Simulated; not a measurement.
Runs of the program on Ru. Symmetry: P6_3/mmc, No. 194, hexagonal system. Conventional cell: a = 2.706 Å, b = 2.706 Å, c = 4.282 Å, α = 90.00°, β = 90.00°, γ = 120.00°. Ru (site symmetry -6m2) has 12 Ru at 2.65 to 2.71 Å as nearest neighbours.

| task | level | cell | cutoff (eV) | basis error allowed | gap on the mesh (eV) | pressure (GPa) |
| --- | --- | --- | --- | --- | --- | --- |
| band structure | PBEsol | as given | 281 | 0.001 eV/atom | - | -6.2 |
| single point | PBEsol | atoms moved at random, drawn with an rms of 0.05 Å | 288 | 0.001 eV/atom | none | -6.1 |
| band structure | LDA | as given | 280 | 0.001 eV/atom | - | -12.1 |
| single point | PBEsol | as given | 281 | 0.001 eV/atom | none | -6.2 |
| band structure | r2SCAN | as given | 281 | 0.001 eV/atom | - | (a) |

Alike in all rows: potentials or basis all-electron LAPW, scalar-relativistic; no spin polarisation; k mesh 11 × 11 × 6; smearing fermi-dirac 0.05 eV.

Fill in the values left out.

(a) -1.9.

A k mesh can miss the band edges, and the runs leave out spin-orbit coupling on Ru.

A gap of «none» marks a metal or a gap under the smearing width.

The runs don't all hold the same shells in valence.

Runs at the PBE level aren't shown here.

Wall time of the runs with 2 atoms in the input: LDA band structure, 26 s; PBEsol band structure, 26 s; r2SCAN band structure, 29 s; PBEsol single point (2 runs), 17 s to 1.7 min each. They ran on one thread of Arm Neoverse V1 or Arm Neoverse V2. The times give a sense of scale, and aren't a controlled comparison. The hosts were shared, and the program was a development build.
